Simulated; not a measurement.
All numbers below come from DFT PBE, scalar-relativistic, plane waves, PAW.

Structure of Cs2O:

```
Cs O
1.0
     2.12593    1.22741    7.53072
    -2.12593    1.22741    7.53072
     0.00000   -2.45482    7.53072
Cs O
2 1
Direct
  0.26628 0.26628 0.26628
  0.73372 0.73372 0.73372
  0.00000 0.00000 0.00000
```

Plane waves to 420 eV, a k mesh through Γ of 12×12×12 on the computed 3-atom cell and Gaussian smearing (0.02 eV); no spin polarisation.

Levels along Γ–T–H2 | H0–L–Γ–S0 | S2–F–Γ, in eV from a zero inside the gap, sorted by energy at each point. Points in fractions of the primitive reciprocal vectors: Γ (0.000 0.000 0.000), T (0.500 0.500 0.500), H2 (0.816 0.184 0.500), H0 (0.500 -0.184 0.184), L (0.500 0.000 0.000), S0 (0.342 -0.342 0.000), S2 (0.658 0.000 0.342), F (0.500 0.000 0.500).
```
point k (1/Å, with 2π) band 9  band 10  band 11  band 12  band 13  band 14  band 15
    Γ             0.000   -8.01    -1.07    -0.75    -0.75     0.27     3.32     4.10
    -             0.060   -8.01    -1.07    -0.75    -0.75     0.30     3.30     4.07
    -             0.119   -8.02    -1.08    -0.75    -0.75     0.38     3.22     3.99
    -             0.179   -8.02    -1.10    -0.75    -0.75     0.52     3.08     3.91
    -             0.238   -8.02    -1.11    -0.74    -0.74     0.68     2.89     3.85
    -             0.298   -8.02    -1.12    -0.74    -0.74     0.85     2.68     3.81
    -             0.358   -8.02    -1.13    -0.74    -0.74     0.99     2.51     3.79
    T             0.417   -8.02    -1.13    -0.74    -0.74     1.05     2.44     3.78
    -             0.550   -8.03    -1.06    -0.74    -0.72     1.05     2.62     3.69
    -             0.684   -8.05    -0.92    -0.71    -0.66     1.08     3.05     3.50
    -             0.817   -8.12    -0.81    -0.63    -0.56     1.21     3.38     3.54
    -             0.950   -8.19    -0.74    -0.52    -0.49     1.49     3.34     3.42
    -             1.083   -8.22    -0.68    -0.44    -0.43     1.87     3.10     3.30
    -             1.217   -8.25    -0.61    -0.40    -0.39     2.31     2.89     3.15
   H2             1.350   -8.29    -0.52    -0.42    -0.36     2.70     2.81     3.00
   H0             1.350   -8.29    -0.52    -0.42    -0.36     2.70     2.81     3.00
    -             1.428   -8.28    -0.47    -0.45    -0.35     2.67     2.79     3.19
    -             1.506   -8.26    -0.47    -0.46    -0.35     2.57     2.78     3.44
    -             1.583   -8.25    -0.49    -0.49    -0.33     2.49     2.77     3.66
    -             1.661   -8.26    -0.57    -0.49    -0.31     2.44     2.72     3.67
    -             1.739   -8.20    -0.64    -0.49    -0.29     2.41     2.65     3.52
    -             1.817   -8.16    -0.70    -0.48    -0.27     2.40     2.58     3.44
    L             1.895   -8.14    -0.72    -0.47    -0.27     2.39     2.56     3.42
    -             2.018   -8.13    -0.74    -0.48    -0.29     2.07     2.81     3.52
    -             2.142   -8.11    -0.77    -0.52    -0.35     1.70     3.08     3.70
    -             2.265   -8.08    -0.83    -0.56    -0.47     1.37     3.35     3.73
    -             2.389   -8.05    -0.89    -0.63    -0.62     1.06     3.43     3.86
    -             2.512   -8.03    -0.92    -0.79    -0.68     0.72     3.34     4.19
    -             2.636   -8.02    -1.02    -0.79    -0.73     0.41     3.32     4.17
    Γ             2.759   -8.01    -1.07    -0.75    -0.75     0.27     3.32     4.10
    -             2.904   -8.02    -1.00    -0.80    -0.72     0.46     3.32     4.22
    -             3.048   -8.06    -0.85    -0.83    -0.64     0.87     3.36     4.28
    -             3.193   -8.09    -0.75    -0.74    -0.52     1.30     3.51     3.99
    -             3.337   -8.12    -0.65    -0.60    -0.44     1.68     3.62     3.71
    -             3.482   -8.17    -0.56    -0.48    -0.39     2.00     3.30     3.69
    -             3.626   -8.23    -0.48    -0.46    -0.36     2.36     3.04     3.38
   S0             3.771   -8.29    -0.50    -0.43    -0.35     2.70     2.80     3.04
   S2             3.771   -8.29    -0.50    -0.43    -0.35     2.70     2.80     3.04
    -             3.837   -8.27    -0.52    -0.45    -0.35     2.56     2.90     2.94
    -             3.904   -8.25    -0.53    -0.50    -0.34     2.40     2.79     3.02
    -             3.971   -8.23    -0.57    -0.54    -0.33     2.26     2.71     3.01
    -             4.037   -8.23    -0.65    -0.53    -0.33     2.13     2.65     2.92
    -             4.104   -8.17    -0.71    -0.51    -0.32     2.03     2.61     2.82
    -             4.170   -8.13    -0.76    -0.50    -0.32     1.97     2.59     2.73
    F             4.237   -8.12    -0.78    -0.50    -0.32     1.95     2.58     2.71
    -             4.365   -8.11    -0.80    -0.51    -0.34     1.90     2.69     2.81
    -             4.494   -8.09    -0.86    -0.53    -0.39     1.76     2.90     3.18
    -             4.622   -8.06    -0.92    -0.57    -0.47     1.52     3.12     3.68
    -             4.750   -8.04    -0.95    -0.62    -0.61     1.18     3.25     3.97
    -             4.878   -8.02    -0.96    -0.77    -0.68     0.78     3.28     4.20
    -             5.006   -8.01    -1.02    -0.79    -0.73     0.42     3.31     4.17
    Γ             5.135   -8.01    -1.07    -0.75    -0.75     0.27     3.32     4.10
```

Spin-orbit coupling is left out, which matters for the bands of heavy elements.

Timing: a run of the PBE single point behind this (3 atoms in its input) took 1.8 min (wall time) on one thread of Intel Xeon Platinum 8488C (Sapphire Rapids). Command: `dft run input.yaml --threads 1 --pin off --max-ram 2560MiB --backend cpu --events-out ev --progress --plain --runs-dir out`. The host was shared with other jobs. The program was a development build.
